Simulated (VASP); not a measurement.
# FeCo (Wairauite) (Pm-3m) in VASP: single point with r2SCAN

Aim: the single point of FeCo (Wairauite) with r2SCAN.

Program: VASP 6.6.1. These are calculated values, not measurements. Logs are shortened: lines on timing, memory, paths and dates and some standing lists are left out, and cuts for length are marked.

## 1. Starting point

The structure is cubic, space group Pm-3m (No. 221). The conventional cell has a = 2.857 Å, b = 2.857 Å, c = 2.857 Å, α = 90.00°, β = 90.00°, γ = 90.00°. Fe (site symmetry m-3m) has 8 Co at 2.47 Å as nearest neighbours. Co (site symmetry m-3m) has 8 Fe at 2.47 Å as nearest neighbours.

## 2. Single point, r2SCAN, collinear spin, typed start

The input, POSCAR:

```
FeCo
1.0
    2.8570000000      0.0000000000      0.0000000000
    0.0000000000      2.8570000000      0.0000000000
    0.0000000000      0.0000000000      2.8570000000
Fe Co
1 1
Direct
    0.5000000000      0.5000000000      0.5000000000
    0.0000000000      0.0000000000      0.0000000000
```

The input, INCAR.step1:

```
PREC = Accurate
ENCUT = 520
ISMEAR = -1
SIGMA = 0.1
LREAL = F
LASPH = T
NELM = 150
ISPIN = 2
MAGMOM = 2.8 1.8
LMAXMIX = 4
NBANDS = 20
GGA = PE
ALGO = Normal
EDIFF = 1E-4
LWAVE = T
LCHARG = F
```

The input, INCAR.step2:

```
PREC = Accurate
ENCUT = 520
EDIFF = 1E-7
ISMEAR = -1
SIGMA = 0.1
LREAL = F
LASPH = T
NELM = 150
ALGO = Normal
ISIF = 2
LWAVE = F
LCHARG = T
ISPIN = 2
MAGMOM = 2.8 1.8
LORBIT = 11
LMAXMIX = 4
METAGGA = R2SCAN
LMIXTAU = T
LELF = T
LVHAR = T
NBANDS = 20
ISTART = 1
```

The input, KPOINTS:

```
regular mesh
0
Gamma
  16 16 16
```

Potentials or basis: VASP PAW PBE potentials, release 64 (Fe, Co).

On the command line:

```
$ cat potpaw_PBE.64/Fe/POTCAR potpaw_PBE.64/Co/POTCAR > POTCAR
$ cp INCAR.step1 INCAR
$ mpirun -np 1 vasp_std > vasp.out
$ cp INCAR.step2 INCAR
$ mpirun -np 1 vasp_std > vasp.out
```

OUTCAR:

```text
PREC = Accurate
   ENCUT = 520
   EDIFF = 1E-7
   ISMEAR = -1
   LREAL = F
   LASPH = T
   NELM = 150
   ISIF = 2
   ISPIN = 2
   LORBIT = 11
   METAGGA = R2SCAN
   ISTART = 1

 ion  position               nearest neighbor table
   1  0.500  0.500  0.500-   2 2.47   2 2.47   2 2.47   2 2.47   2 2.47   2 2.47   2 2.47   2 2.47

   2  0.000  0.000  0.000-   1 2.47   1 2.47   1 2.47   1 2.47   1 2.47   1 2.47   1 2.47   1 2.47

  LATTYP: Found a simple cubic cell.
 ALAT       =     2.8570000000

  Lattice vectors:

 A1 = (   2.8570000000,   0.0000000000,   0.0000000000)
 A2 = (   0.0000000000,   2.8570000000,   0.0000000000)
 A3 = (   0.0000000000,   0.0000000000,   2.8570000000)

Analysis of symmetry for initial positions (statically):
=====================================================================
 Subroutine PRICEL returns:
 Original cell was already a primitive cell.

 Routine SETGRP: Setting up the symmetry group for a
 simple cubic supercell.

 Subroutine GETGRP returns: Found 48 space group operations
 (whereof 48 operations were pure point group operations)
 out of a pool of 48 trial point group operations.

The static configuration has the point symmetry O_h .

Analysis of symmetry for dynamics (positions and initial velocities):
=====================================================================
 Subroutine PRICEL returns:
 Original cell was already a primitive cell.

 Routine SETGRP: Setting up the symmetry group for a
 simple cubic supercell.

 Subroutine GETGRP returns: Found 48 space group operations
 (whereof 48 operations were pure point group operations)
 out of a pool of 48 trial point group operations.

The dynamic configuration has the point symmetry O_h .

Analysis of structural, dynamic, and magnetic symmetry:
=====================================================================
 Subroutine PRICEL returns:
 Original cell was already a primitive cell.

 Routine SETGRP: Setting up the symmetry group for a
 simple cubic supercell.

 Subroutine GETGRP returns: Found 48 space group operations
 (whereof 48 operations were pure point group operations)
 out of a pool of 48 trial point group operations.

The overall configuration has the point symmetry O_h .

 Subroutine INISYM returns: Found 48 space group operations
 (whereof 48 operations are pure point group operations),
 and found     1 'primitive' translations

----------------------------------------------------------------------------------------

                                     Primitive cell

  volume of cell :      23.3201

  direct lattice vectors                    reciprocal lattice vectors
     2.857000000  0.000000000  0.000000000     0.350017501  0.000000000  0.000000000
     0.000000000  2.857000000  0.000000000     0.000000000  0.350017501  0.000000000
     0.000000000  0.000000000  2.857000000     0.000000000  0.000000000  0.350017501

  length of vectors
     2.857000000  2.857000000  2.857000000     0.350017501  0.350017501  0.350017501

  position of ions in fractional coordinates (direct lattice)
     0.500000000  0.500000000  0.500000000
     0.000000000  0.000000000  0.000000000

  ion indices of the primitive-cell ions
   primitive index   ion index
                 1           1
                 2           2

----------------------------------------------------------------------------------------

 KPOINTS: regular mesh

Automatic generation of k-mesh.
 Grid dimensions read from file:
 generate k-points for:   16   16   16

 Generating k-lattice:

  Cartesian coordinates                     Fractional coordinates (reciprocal lattice)
     0.021876094  0.000000000  0.000000000     0.062500000  0.000000000  0.000000000
     0.000000000  0.021876094  0.000000000     0.000000000  0.062500000  0.000000000
     0.000000000  0.000000000  0.021876094     0.000000000  0.000000000  0.062500000

  Length of vectors
     0.021876094  0.021876094  0.021876094

  Shift w.r.t. Gamma in fractional coordinates (k-lattice)
     0.000000000  0.000000000  0.000000000

 Subroutine IBZKPT returns following result:
 ===========================================

 Found    165 irreducible k-points:

 Following reciprocal coordinates:
            Coordinates               Weight
  0.000000  0.000000  0.000000      1.000000
  0.062500  0.000000  0.000000      6.000000
  0.125000  0.000000  0.000000      6.000000
  0.187500  0.000000  0.000000      6.000000
  0.250000  0.000000  0.000000      6.000000
  0.312500  0.000000  0.000000      6.000000
[... 16 lines left out ...]
  0.437500  0.125000  0.000000     24.000000
  0.500000  0.125000  0.000000     12.000000
 [... further k-points ...]
   k-points           NKPTS =    165   k-points in BZ     NKDIM =    165   number of bands    NBANDS=     20
   number of dos      NEDOS =    301   number of ions     NIONS =      2
   total plane-waves  NPLWV =  13824
   dimension x,y,z NGX =    24 NGY =   24 NGZ =   24
   dimension x,y,z NGXF=    48 NGYF=   48 NGZF=   48
   ions per type =               1   1
   NGX,Y,Z   is equivalent  to a cutoff of  13.97, 13.97, 13.97 a.u.
   NGXF,Y,Z  is equivalent  to a cutoff of  27.93, 27.93, 27.93 a.u.
 SYSTEM =  unknown system
   PREC   = accura    normal or accurate (medium, high low for compatibility)
   ISTART =      1    job   : 0-new  1-cont  2-samecut
   ICHARG =      0    charge: 1-file 2-atom 10-const
   ISPIN  =      2    spin polarized calculation?
   LNONCOLLINEAR =      F non collinear calculations
   LSORBIT =      F    spin-orbit coupling
   LASPH  =      T    aspherical Exc in radial PAW
   ENCUT  =  520.0 eV  38.22 Ry    6.18 a.u.   5.31  5.31  5.31*2*pi/ulx,y,z
   NELM   =    150;   NELMIN=  2; NELMDL=  0     # of ELM steps
   EDIFF  = 0.1E-06   stopping-criterion for ELM
   LREAL  =      F    real-space projection
   EDIFFG = 0.1E-05   stopping-criterion for IOM
   NSW    =      0    number of steps for IOM
   IBRION =     -1    ionic relax: 0-MD 1-quasi-New 2-CG
   NFREE  =      0    steps in history (QN), initial steepest desc. (CG)
   ISIF   =      2    stress and relaxation
   ISYM   =      2    0-nonsym 1-usesym 2-fastsym
   POTIM  = 0.5000    time-step for ionic-motion
   TEBEG  =    0.0;   TEEND  =   0.0 temperature during run
   PSTRESS=    0.0 pullay stress
   NELECT =      17.0000    total number of electrons
   NUPDOWN=      -1.0000    fix difference up-down
   EMIN   =  10.00;   EMAX   =-10.00  energy-range for DOS
   EFERMI =   0.00;   METHOD = LEGACY
   ISMEAR =    -1;   SIGMA  =   0.10  broadening in eV -4-tet -1-fermi 0-gaus
   EFERMI_NEDOS =   21; number of points for ismear=-14 and -15
   IALGO  =     38    algorithm
   IMIX   =      4    mixing-type and parameters
     AMIX     =   0.40;   BMIX     =  1.00
     AMIX_MAG =   1.60;   BMIX_MAG =  1.00
  volume/ion in A,a.u.               =      11.66        78.69
  Fermi-wavevector in a.u.,A,eV,Ry     =   1.473378  2.784281 29.536115  2.170843
  Thomas-Fermi vector in A             =   2.588279
   LORBIT       =     11    0 simple, 1 ext, 2 COOP (PROOUT), +10 PAW based schemes
   METAGGA = R2SCAN    functional components
   LHFCALC =     F    Hartree Fock is set to
   AEXX    =    0.0000 exact exchange contribution
   IVDW    =     0    specifies the selected vdW correction
   LEPSILON=     F    determine dielectric tensor
   LRPA    =     F    only Hartree local field effects (RPA)
 spin polarized calculation
  energy-cutoff  :      520.00
  volume of cell :       23.32
 maximum number of plane-waves:       647
 NGX is ok and might be reduce to    24
   NGX = 11   NGY = 11   NGZ = 11

 number of electron      16.9999996 magnetization       4.8080591

 Free energy of the ion-electron system (eV)
  ---------------------------------------------------
  ext. energy  EPLUGINS =         0.00000000
  ---------------------------------------------------
  free energy    TOTEN  =       -28.02463451 eV

  energy without entropy =      -28.00141150  energy(sigma->0) =      -28.01302300

 E-fermi :   8.0474     XC(G=0): -14.1415

 val. band max:        8.0357228755   @ k =   0.3750   0.0625   0.0625
 cond. band min:       8.0477859709   @ k =   0.5000   0.1250   0.1250
 fundamental gap:      0.0120630953
 Fermi energy:         8.0474378956

 spin component 1

 k-point     1 :       0.0000    0.0000    0.0000
  band No.  band energies     occupation
      1      -1.3424      1.00000
      2       1.8585      1.00000
      3       1.8585      1.00000
      4       4.1075      1.00000
      5       4.1075      1.00000
      6       4.1075      1.00000
[... 12 lines left out ...]
     19      33.1935      0.00000
     20      33.1935      0.00000
[... 507 lines left out ...]
 k-point    24 :       0.5000    0.1250    0.0000
  band No.  band energies     occupation
      1       2.2964      1.00000
      2       2.3752      1.00000
      3       3.3406      1.00000
      4       3.6025      1.00000
      5       4.0134      1.00000
      6       4.2486      1.00000
[... 12 lines left out ...]
     19      29.8126      0.00000
     20      30.1183      0.00000

 [... further k-points ...]

 spin component 2

 k-point     1 :       0.0000    0.0000    0.0000
  band No.  band energies     occupation
      1      -1.8449      1.00000
      2       4.6876      1.00000
      3       4.6879      1.00000
      4       6.8259      1.00000
      5       6.8262      1.00000
      6       6.8262      1.00000
[... 12 lines left out ...]
     19      33.0733      0.00000
     20      33.0733      0.00000
[... 507 lines left out ...]
 k-point    24 :       0.5000    0.1250    0.0000
  band No.  band energies     occupation
      1       2.8048      1.00000
      2       2.9417      1.00000
      3       6.3498      1.00000
      4       6.5203      1.00000
      5       6.6507      1.00000
      6       6.8954      0.99999
[... 12 lines left out ...]
     19      30.6467      0.00000
     20      31.1637      0.00000

 [... further k-points ...]

------------------------ aborting loop because EDIFF is reached ----------------------------------------

  FORCE on cell =-STRESS in cart. coord.  units (eV):
  Direction    XX          YY          ZZ          XY          YZ          ZX
  --------------------------------------------------------------------------------------
  -------------------------------------------------------------------------------------
  Total       -0.6126942     -0.6126942     -0.6126942      0.0000000     -0.0000000      0.0000000
  in kB      -42.0943348    -42.0943348    -42.0943348      0.0000000     -0.0000000      0.0000000
  external PRESSURE =     -42.0943348 kB  Pullay stress =       0.0000000 kB

 VOLUME and BASIS-vectors are now :
 -----------------------------------------------------------------------------
  energy-cutoff  :      520.00
  volume of cell :       23.32
      direct lattice vectors                 reciprocal lattice vectors
     2.857000000  0.000000000  0.000000000     0.350017501  0.000000000  0.000000000
     0.000000000  2.857000000  0.000000000     0.000000000  0.350017501  0.000000000
     0.000000000  0.000000000  2.857000000     0.000000000  0.000000000  0.350017501

 POSITION                                       TOTAL-FORCE (eV/Angst)
 -----------------------------------------------------------------------------------
      1.42850      1.42850      1.42850         0.000000      0.000000      0.000000
      0.00000      0.00000      0.00000         0.000000      0.000000      0.000000
 -----------------------------------------------------------------------------------
    total drift:                                0.000000      0.000000     -0.000000

  FREE ENERGIE OF THE ION-ELECTRON SYSTEM (eV)
  ---------------------------------------------------
  free  energy   TOTEN  =       -28.0246345079 eV

  energy  without entropy=      -28.0014115010  energy(sigma->0) =      -28.01302300

 total charge

# of ion       s       p       d       tot
------------------------------------------
    1        0.479   0.561   6.069   7.108
    2        0.499   0.546   7.205   8.250
--------------------------------------------------
tot          0.978   1.107  13.274  15.359

 magnetization (x)

# of ion       s       p       d       tot
------------------------------------------
    1        0.014  -0.070   3.106   3.049
    2       -0.009  -0.086   1.975   1.879
--------------------------------------------------
tot          0.005  -0.157   5.080   4.928
```

Wall time 3.2 min (1 thread of Intel Xeon 6975P-C (Granite Rapids), shared host); peak memory 0.25 GiB.

What came out:

```yaml
Free_energy: -28.0246 eV
Pressure: -4.2 GPa
Band_gap_on_the_k_mesh: none (metal or under the smearing width)
Net_moment: 4.81 μB per cell
Site_moments: Fe +3.05; Co +1.88 μB
Valence_electrons_inside_the_program's_atomic_spheres: Fe 7.11; Co 8.25
```

Caveat: the PAW data sets were made with another functional, which shifts forces and pressure a little.
